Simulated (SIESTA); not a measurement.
As in SIESTA: the effect of target pressure

Crystal: As.

```
As
1.0
     1.88080    1.08588    3.51406
    -1.88080    1.08588    3.51406
     0.00000   -2.17176    3.51406
As
2
Direct
  0.22600 0.22600 0.22600
  0.77400 0.77400 0.77400
```

Alike in all runs:

* Program: SIESTA 5.4.2
* Task: relaxation of cell and atoms
* Functional: PBE
* Potentials or basis: PseudoDojo 0.4 standard (PBE files)
* Basis: DZP (energy shift 0.003 Ry; two zetas on semicore shells)
* Grid cutoff: 500 Ry
* Energy shift: 0.003 Ry
* k mesh: 6 × 6 × 6
* Occupations: fermi-dirac, width 0.05 eV
* Spin: no spin polarisation

Each run relaxes the cell or the atoms first.

```csv
target pressure,target pressure,relaxed volume (Å³/atom)
0 GPa,-,22.55
2 GPa,2 GPa,21.83
5 GPa,5 GPa,20.92
10 GPa,10 GPa,19.69
20 GPa,20 GPa,?
```

Q: What does the run with target pressure 20 GPa give?

A: Relaxed volume 18.02 Å³/atom.

Worked out: In Murnaghan's law V^(-B') rises as a straight line in P. The other rows fit best with B' = 3.2, V0 = 22.55 Å³/atom and B0 = 59 GPa, which gives 17.92 Å³/atom at 20 GPa, against the run's 18.02.

Caveats: the basis of atomic orbitals isn't converged, which shifts pressures, moduli and gaps; the volume moved by over 15 % (some runs).

Cost: 5 timed runs behind this (PBE cell relaxation; inputs of 2 atoms) took 3.3 to 12 min of wall time each (median 5.8 min), on one thread of Intel Xeon Platinum 8375C (Ice Lake). Launch command of the longest: `siesta As.fdf > As.out 2>&1`. The hosts were shared with other jobs.
